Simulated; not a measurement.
The geometry is COD entry 9008977, unchecked; take it as a test cell. The listed cell was then made from it by scaling, straining or moving an atom.

An input for HgF: DFT, PBEsol, PAW with the program's default frozen-core files, scalar-relativistic. The PAW files were made with PBE; their cores are remade for this functional.

Command: `dft run input.yaml --threads 1 --pin off --max-ram 4096MiB --backend cpu --events-out ev --progress --plain --runs-dir out` The run took 17 s on 1 thread of Arm Neoverse V2 (shared host), peak memory 0.51 GiB.

```yaml
crystal:
  lattice:
    - [-1.792642579, 1.792642579, 5.3387442925]
    - [1.792642579, -1.792642579, 5.3387442925]
    - [1.792642579, 1.792642579, -5.3387442925]
  atoms:
    - { symbol: Hg, position: [0.111, 0.111, 0.0] }
    - { symbol: Hg, position: [0.889, 0.889, 0.0] }
    - { symbol: F, position: [0.323, 0.323, 0.0] }
    - { symbol: F, position: [0.677, 0.677, 0.0] }
kpoints:
  mp_grid: { grid: [10, 10, 10] }
scf:
  occupations: { method: fermi_dirac, width: 0.02 }
hamiltonian:
  xc: pbesol
  pseudopotentials: { kind: paw }
output:
  forces: true
  stress: true
  eigenvalues: true
  efg: { contact_densities: true }
  write_density: true
  write_potential: true
  elf: true
  volumetric_format: npy
```

The results part of the log:

```
SCF 1 converged in 7 iterations: F = -28935.742311 eV  dr2 = 4.43e-9
  greatest PAW one-centre occupation: 1.000 electrons in one spin orbital (limit 2), on the Hg atom at site 1 (counted from 0), in its partial waves of l = 0
SCF converged after 7 iterations
Free energy (F): -28935.742311 eV
Harris-Foulkes:  -28935.742311 eV  (|F-HF|=6.23e-9)
Internal energy: -28935.742311 eV  (E = F + TS)
E sigma→0 (E₀):  -28935.742311 eV
Fermi energy:    9.587045 eV
--- Per-component energies (eV) ---
  E_band       = -923.030763
  E_kinetic    = 1619.171415
  E_local      = -6616.047030  (includes V_loc(G=0)·N_el)
  E_nonlocal   = 303.413066
  E_hartree    = 2757.209149
  E_xc         = -593.376224
  E_vxc        = -723.832498  (∫ρ·V_xc dr)
  E_paw        = -19989.407252  (= ΣΔE_a)
  E_vpaw       = -1020.160151  (= ΣTr[D̂ρ^β])
  E_aug_tail   = 0.005916  (compensation charges beyond the density's cutoff)
  E_ewald      = -6417.453539
  E_core_change = 0.742188  (= ΣΔE_core)
  E_smearing   = -0.000000  (= −TS)
  E_closure    = -0.000000  (closes the sum)
  Σ components = -28935.742311   (vs F -28935.742311, Δ=0.00e0)
--- Forces (eV/Å), atoms counted from 1 ---
  atom   1  Hg     0.00000000     0.00000000     3.09213206
  atom   2  Hg     0.00000000     0.00000000    -3.09213206
  atom   3  F     -0.00000000    -0.00000000    -0.71492706
  atom   4  F      0.00000000     0.00000000     0.71492706
  max |Σ_I F_I| component: 5.20e-18 eV/Å
--- Stress (GPa, compression-positive) ---
        1.431602       0.000000       0.000000
        0.000000       1.431602       0.000000
        0.000000      -0.000000      10.771223
  P = ⅓ Tr σ = 4.5448 GPa (45.448 kbar)
--- PAW observables at the nuclei: V_zz in 10²¹ V/m², potentials from the cell's mean, atoms counted from 1 ---
  atom   1  Hg V_zz =   -30.928643   η = 0.0000   by run symmetry: allowed
            electrostatic potential = -16791.171106 V   contact ρ = 14111610.771235 e/Å³
  atom   2  Hg V_zz =   -30.928643   η = 0.0000   by run symmetry: allowed
            electrostatic potential = -16791.171106 V   contact ρ = 14111610.771235 e/Å³
  atom   3  F  V_zz =    +5.253840   η = 0.0000   by run symmetry: allowed
            electrostatic potential = -742.733722 V   contact ρ = 3112.106140 e/Å³
  atom   4  F  V_zz =    +5.253840   η = 0.0000   by run symmetry: allowed
            electrostatic potential = -742.733722 V   contact ρ = 3112.106140 e/Å³
--- Band table (eV; the first three rows and the last of 102) ---
  k-point 0: bands = ["-103.8762", "-103.8522", "-52.6230", "-52.2523", "-52.2368", "-52.2368", "-52.2015", "-52.2015", "-12.5453", "-12.1714", "1.7078", "3.4762", "3.4762", "3.8165", "4.1373", "4.3305", "4.3305", "4.4854", "4.8005", "4.8152", "5.0806", "5.2280", "6.3143", "6.5351", "6.5351", "6.6968", "6.6968", "12.5155", "14.8151", "18.9284", "18.9284", "21.2579", "22.0718"]
  k-point 1: bands = ["-103.8762", "-103.8522", "-52.6229", "-52.2523", "-52.2372", "-52.2372", "-52.2018", "-52.2018", "-12.5187", "-12.1790", "1.7287", "3.4001", "3.4445", "3.8775", "4.0256", "4.1825", "4.2823", "4.4383", "4.8307", "4.8855", "5.0716", "5.3049", "5.9050", "6.5425", "6.7024", "6.8821", "7.3154", "12.6718", "15.0080", "17.9067", "17.9903", "20.2967", "21.7175"]
  k-point 2: bands = ["-103.8762", "-103.8522", "-52.6226", "-52.2524", "-52.2382", "-52.2381", "-52.2027", "-52.2026", "-12.4514", "-12.2017", "1.7793", "3.1931", "3.3784", "3.8675", "3.9289", "4.0421", "4.0876", "4.5990", "4.7348", "5.0357", "5.0972", "5.3872", "5.9807", "6.5347", "6.6984", "7.2930", "8.0737", "13.0697", "15.3787", "16.3839", "16.8347", "19.1112", "19.8493"]
  k-point 101: bands = ["-103.8762", "-103.8522", "-52.6218", "-52.2536", "-52.2372", "-52.2372", "-52.2012", "-52.2012", "-12.5277", "-12.1829", "1.9314", "3.1234", "3.1234", "3.6369", "3.7268", "4.2358", "4.2447", "4.5328", "4.7648", "5.2287", "5.2287", "6.0565", "6.0565", "6.5737", "6.5737", "6.6405", "7.8206", "10.2634", "16.9237", "19.1137", "19.1137", "21.0158", "21.6525"]
```
